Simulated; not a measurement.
# AlAs: convergence with k mesh

AlAs:

```
As Al
1.0
     0.00000    2.83040    2.83040
     2.83040    0.00000    2.83040
     2.83040    2.83040    0.00000
As Al
1 1
Direct
  0.74729 0.75182 0.73766
  0.99711 0.98821 0.00603
```

The cell isn't the ideal one: atoms moved at random, drawn with an rms of 0.05 Å.

```yaml
Program: an electronic-structure code
Task: convergence study
Functional: r2SCAN
Potentials_or_basis: built-in PAW
Cutoff: "500 eV (not typed: the program's choice for these potentials)"
k_mesh: 3 × 3 × 3
Occupations: gaussian, width 0.05 eV
Spin: no spin polarisation
```

These are the settings of the first run; the series varies k mesh, with any setting tied to it.

Hardware: 2 threads of Intel(R) Xeon(R) Processor @ 2.50GHz (Skylake/Cascade Lake), on a shared host.

The values tried are 3 × 3 × 3, 4 × 4 × 4, 5 × 5 × 5, 6 × 6 × 6, 7 × 7 × 7, 9 × 9 × 9, 11 × 11 × 11, 13 × 13 × 13, loosest first. From which on does the largest force stay within 0.005 eV/Å of the tightest run that finished?

From 4 × 4 × 4 on.

```csv
k mesh,"energy less the tightest run, at zero smearing (meV/atom)",pressure (GPa),largest force (eV/Å),gap on the mesh (eV),SCF cycles,CPU time (s),peak memory (GiB)
3 × 3 × 3,198.46,1.88,0.674,2.151,6,8.3,0.42
4 × 4 × 4,51.35,1.10,0.669,1.602,6,11,0.45
5 × 5 × 5,14.98,0.90,0.667,1.839,6,15,0.49
6 × 6 × 6,4.76,0.84,0.667,1.620,6,23,0.53
7 × 7 × 7,1.60,0.83,0.666,1.738,6,34,0.58
9 × 9 × 9,0.20,0.83,0.666,1.694,6,67,0.72
11 × 11 × 11,0.03,0.83,0.666,1.671,6,120,0.96
13 × 13 × 13,0.00,0.83,0.666,1.657,6,190,1.3
```

Against the tightest run, the energy stays within 1 meV/atom from 9 × 9 × 9 on; the pressure stays within 0.1 GPa from 5 × 5 × 5 on. Not settled before the last step: the gap on the mesh (to 0.01 eV). Meshes of other sizes hit other points, so gaps and Fermi surfaces needn't settle smoothly. The tightest run that finished is the yardstick and may itself not be fully converged.

Caveat, for the tightest run too: odd divisions of the mesh miss points on the zone boundary, where band edges often lie, so the gap on the mesh can be too wide; the PAW data sets come from PBE, with cores solved anew for the run's functional, which leaves a small shift of forces and pressure.
